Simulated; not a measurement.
## MoW: the effect of functional

Crystal: MoW.

```xyz
2
Lattice="1.5687 -2.2193 0.0000 1.5687 2.2193 0.0000 0.0000 0.0000 4.4565" Properties=species:S:1:pos:R:3 pbc="T T T"
W     1.5687    0.0000    2.2282
Mo    0.0000    0.0000    0.0000
```

The cell comes from a database or a generator and needn't be the stable form of this composition.

The cell isn't the ideal one: volume scaled by 0.98.

Alike in all runs:

```yaml
Program: an electronic-structure code
Task: single point
Potentials_or_basis: built-in PAW
k_mesh: 10 × 10 × 6
Occupations: fermi-dirac, width 0.05 eV
Spin: no spin polarisation
```

| functional | cutoff | pressure (GPa) |
| --- | --- | --- |
| LDA | 420 eV (not typed: the program's choice for these potentials) | ? |
| PBEsol | 420 eV (not typed: the program's choice for these potentials) | 0.2 |
| r2SCAN | 500 eV (not typed: the program's choice for these potentials) | 5.4 |

Problem. What does the run with functional LDA give?

Solution. Pressure -5.2 GPa.

Caveats: the PAW data sets come from PBE, with cores solved anew for the run's functional, which leaves a small shift of forces and pressure.

Runs at the PBE level aren't shown here.

Wall times with 2 atoms in the input: PBEsol single point, 3.1 s; LDA single point, 4 s; r2SCAN single point, 8 s. They ran on one thread of Intel Xeon at 2.3 GHz. Each time covers all that its run computed. The hosts were shared, so the times are rough. The program was a development build.
